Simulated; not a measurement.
## Na vacancy in Na$_{2}$S

Theory: DFT PBE, scalar-relativistic, plane waves, PAW. (420 eV cutoff, 2×2×2 k-mesh, shifted by half a step, Gaussian smearing of 0.01 eV, collinear spin)

Host crystal, relaxed:

```xyz
3
Lattice="0.0000 3.2836 3.2836 3.2836 0.0000 3.2836 3.2836 3.2836 0.0000" Properties=species:S:1:pos:R:3 pbc="T T T"
Na    1.6418    1.6418    1.6418
Na    4.9254    4.9254    4.9254
S     0.0000    0.0000    0.0000
```

Supercell of 48 atoms, rows in host cell vectors: 1 1 -3; 1 1 1; 1 -3 1. Atoms relax at the host's cell, keeping the symmetry that the supercell leaves at the site. The cell is small, so energies carry finite-size errors of tenths of an eV. The host's Kohn–Sham gap is 2.45 eV. Atoms are taken from and returned to the elements' standard states. Charged cells are corrected for image charges with the computed static dielectric tensor (mean 7.0) and aligned with the host's potential at far atoms (alignment terms reach 0.20 eV; the program doubts the alignment in some charges, where it is up to 0.20 eV). No band-filling term is added, and the Fermi level counts from the host's valence band top.

Starting moments were lost in some runs.

Defect: Na vacancy set at (0.250, 0.250, 0.250) of the host cell. Before relaxation its nearest neighbours are 4 S at 2.84 Å, 6 Na at 3.28 Å.

| charge | E_f at the valence band top (eV) | over the neutral state (eV) | moment (μB) | largest move (Å) | atoms near the site |
| --- | --- | --- | --- | --- | --- |
| +1 | 3.13 | 0.26 | 2.00 | 0.20 | 4 S at 3.02 Å, 6 Na at 3.08 Å |
| 0 | 2.88 | 0.00 | 1.00 | 0.21 | 4 S at 3.02 Å, 6 Na at 3.07 Å |
| -1 | 3.15 | 0.28 | 0.00 | 0.24 | 4 S at 3.02 Å, 6 Na at 3.04 Å |

Among the charges computed the stable one is 0 at the valence band top, changing to -1 at 0.28 eV. In charge +1 the extra carrier would gain by moving to a band edge of the host, so it isn't bound in the gap. In charge +1, 0 the cell has partly filled bands: a level of the defect may be part filled, the carrier may sit in the host's bands, or levels may cross between the k points, so transitions that involve it are doubtful.

Run times: 6 of the runs behind this took 2.2 s to 4.4 min of wall time each (median 93 s), on 1 to 10 threads of various Arm Neoverse and Intel Xeon processors (where recorded). For example: PBE single point (48 atoms), 11 s on 4 threads; PBE relaxation (3 runs, 47 atoms), 2.7 to 4.4 min each on 4 threads. Launch command of the longest: `dft run input.yaml --threads 4 --pin off --max-ram 6144MiB --backend cpu --events-out ev --progress --plain --runs-dir out`. This isn't a like-for-like benchmark. Some machines were shared, and the program was a development build.
